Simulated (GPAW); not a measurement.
The system is KCl (Sylvite).

```
CELL_PARAMETERS angstrom
0.00000 3.14647 3.14647
3.14647 0.00000 3.14647
3.14647 3.14647 0.00000
ATOMIC_POSITIONS crystal
K 0.00000 0.00000 0.00000
Cl 0.50000 0.50000 0.50000
```

| Item | Value |
| --- | --- |
| Program | GPAW 26.7.0 |
| Task | relaxation of cell and atoms |
| Functional | PBEsol |
| Dispersion | D4 |
| Potentials or basis | PAW data sets generated in the run's folder for this functional |
| Cutoff | 600 eV |
| Basis | pw |
| k mesh | 7 × 7 × 7 |
| Occupations | fermi-dirac, width 0.05 eV |
| Spin | no spin polarisation |

At the start: pressure -0.8 GPa; volume 31.15 Å³/atom.

**Question.** How do energy, volume and symmetry change on relaxing?

**Answer.** Over 3 steps the energy falls by 3.3 meV/atom and the volume is 29.61 Å³/atom (-4.9 %); space group Fm-3m (No. 225, to 0.05 Å).

Step by step:
| step | energy change (eV) | largest force (eV/Å) | pressure (GPa) | volume (Å³) |
| --- | --- | --- | --- | --- |
| 1 | 0.0000 | 0.0000 | -0.83 | 62.30 |
| 2 | -0.0010 | 0.0000 | -0.78 | 62.09 |
| 3 | -0.0066 | 0.0000 | 0.07 | 59.22 |

Final structure:
```yaml
crystal:
  lattice:
    - [0.00000, 3.09375, 3.09375]
    - [3.09375, 0.00000, 3.09375]
    - [3.09375, 3.09375, 0.00000]
  atoms:
    - { symbol: K, position: [0.00000, 0.00000, 0.00000] }
    - { symbol: Cl, position: [0.50000, 0.50000, 0.50000] }
```

Caveat: the real-space grid changes only in steps as the cell moves.

Run time: the PBEsol+D4 cell relaxation behind this (2 atoms in its input) needed 38 s of wall time on one thread of Intel Xeon 6975P-C (Granite Rapids). The host was shared with other jobs.
